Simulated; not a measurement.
**HfZn2: computed DOS**

Space group Fd-3m:1 (No. 227). a = 7.320 Å, b = 7.320 Å, c = 7.320 Å, α = 90.00°, β = 90.00°, γ = 90.00°
```json
{"atom": "Hf", "site": "8a", "symmetry": "-43m", "x": "0.5000", "y": "0.0000", "z": "0.5000"}
{"atom": "Zn", "site": "16d", "symmetry": ".-3m", "x": "0.1250", "y": "0.6250", "z": "0.1250"}
```

The runs use the primitive cell with vectors (0.000, 3.660, 3.660), (3.660, 0.000, 3.660), (3.660, 3.660, 0.000) Å, to which the k mesh refers.

The structure is cubic, space group Fd-3m (No. 227). The conventional cell has a = 7.320 Å, b = 7.320 Å, c = 7.320 Å, α = 90.00°, β = 90.00°, γ = 90.00°. Around Hf (site symmetry -43m) lie 12 Zn at 3.03 Å and 4 Hf at 3.17 Å. Around Zn (site symmetry -3m) lie 6 Zn at 2.59 Å.

The cell is COD entry 7221109, as deposited and not checked against the literature; nothing was relaxed.

No spin–orbit coupling, which matters for the heavy atoms here.

Method: DFT, PBE, all-electron LAPW, scalar-relativistic.

The runs use a Γ-centred 7×7×7 k mesh, Fermi–Dirac smearing of 0.05 eV, basis error target 0.5 meV/atom, no spin polarisation.

States per eV and cell, averaged over 0.6 eV, from -9.4 to 6.0 eV, with energies (bin centres) from the Fermi level; empty bins are left out. The partial columns, the largest 4 alone, are projections on Löwdin-orthogonalised atomic shells (those that the program's projection atoms carry: the occupied ones and, for some elements, an empty d or f shell; other empty shells have no column), summed over atoms of an element. Weights on diffuse s and p shells depend on that basis and aren't pure angular character.

```
E (eV)  total  Zn 3d  Hf 5d  Zn 4s  Hf 6s
  -9.2   0.47   0.09   0.00   0.28   0.09
  -8.6   1.55   0.68   0.04   0.70   0.10
  -8.0   3.65   2.89   0.08   0.54   0.10
  -7.4  27.38  25.83   0.38   0.66   0.41
  -6.8  33.11  31.82   0.35   0.70   0.16
  -6.2   4.50   3.62   0.19   0.57   0.09
  -5.6   1.55   0.35   0.28   0.76   0.11
  -5.0   0.56   0.07   0.13   0.29   0.04
  -4.4   1.46   0.15   0.26   0.48   0.47
  -3.8   1.50   0.12   0.39   0.44   0.42
  -3.2   1.41   0.10   0.41   0.39   0.36
  -2.6   2.65   0.19   1.05   0.86   0.27
  -2.0   2.04   0.09   0.93   0.40   0.29
  -1.4   3.32   0.10   1.89   0.27   0.39
  -0.8   3.44   0.08   2.11   0.24   0.12
  -0.2   6.01   0.10   4.57   0.25   0.07
   0.4   3.30   0.07   2.44   0.08   0.08
   1.0   1.95   0.04   1.43   0.07   0.04
   1.6   1.05   0.02   0.78   0.06   0.01
   2.2   1.55   0.03   1.23   0.08   0.01
   2.8   3.73   0.06   2.56   0.28   0.18
   3.4   4.05   0.05   2.65   0.34   0.27
   4.0   4.50   0.03   2.43   0.54   0.39
   4.6   4.00   0.01   2.06   0.79   0.24
   5.2   3.96   0.01   1.48   1.22   0.25
   5.8   3.64   0.01   0.83   0.83   0.25
```

(1) Which of the resolved shells contributes most within 0.3 eV of the Fermi level?

(2) Where is the centre of the filled Zn 3d states between -14 eV and the top of the filled states?

Results:

(1) Hf 5d, with 77 % of all states there; Zn 4s follows with 4 %.

(2) -7.01 eV from the Fermi level.

Timing: the run behind this (6 atoms in its input) took 56 s on 2 threads (processor not recorded). The program was a development build.
